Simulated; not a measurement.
# Ti2CN: the effect of target pressure

Ti2CN:

```xyz
4
Lattice="1.5136 0.8739 4.9555 -1.5136 0.8739 4.9555 0.0000 -1.7478 4.9555" Properties=species:S:1:pos:R:3 pbc="T T T"
Ti    0.0000    0.0000    3.7280
Ti    0.0000    0.0000   11.1385
N     0.0000    0.0000    7.4333
C     0.0000    0.0000    0.0000
```

The cell comes from a database or a generator and needn't be the stable form of this composition.

Alike in all runs:

```yaml
Program: an electronic-structure code
Task: relaxation of cell and atoms
Functional: PBEsol
Potentials_or_basis: built-in PAW
Cutoff: "420 eV (not typed: the program's choice for these potentials)"
k_mesh: 10 × 10 × 10
Occupations: fermi-dirac, width 0.05 eV
Spin: no spin polarisation
```

Each run relaxes the cell or the atoms first.

One run gave: relaxed volume 8.78 Å³/atom. Which target pressure did it use?
A. 5 GPa
B. 2 GPa
C. 30 GPa
D. 0 GPa
E. 20 GPa

C.

| target pressure | relaxed volume (Å³/atom) |
| --- | --- |
| 0 GPa | 9.59 |
| 2 GPa | 9.52 |
| 5 GPa | 9.43 |
| 10 GPa | 9.28 |
| 20 GPa | 9.01 |
| 30 GPa | 8.78 |

Caveats: the plane-wave basis is chosen anew once the cell has moved, so the energies of steps on either side of that aren't comparable; the PAW data sets come from PBE, with cores solved anew for the run's functional, which leaves a small shift of forces and pressure.

Timing: 6 timed runs behind this (PBEsol cell relaxation; inputs of 4 atoms) needed 8.3 to 9.1 s of wall time each (median 8.6 s), on 2 threads of AMD EPYC 9R45 (Zen 5). Launch command: `dft run input.yaml --threads 2 --pin off --max-ram 5632MiB --backend cpu --events-out ev --progress --plain --runs-dir out`. The hosts were shared, and the program was a development build.
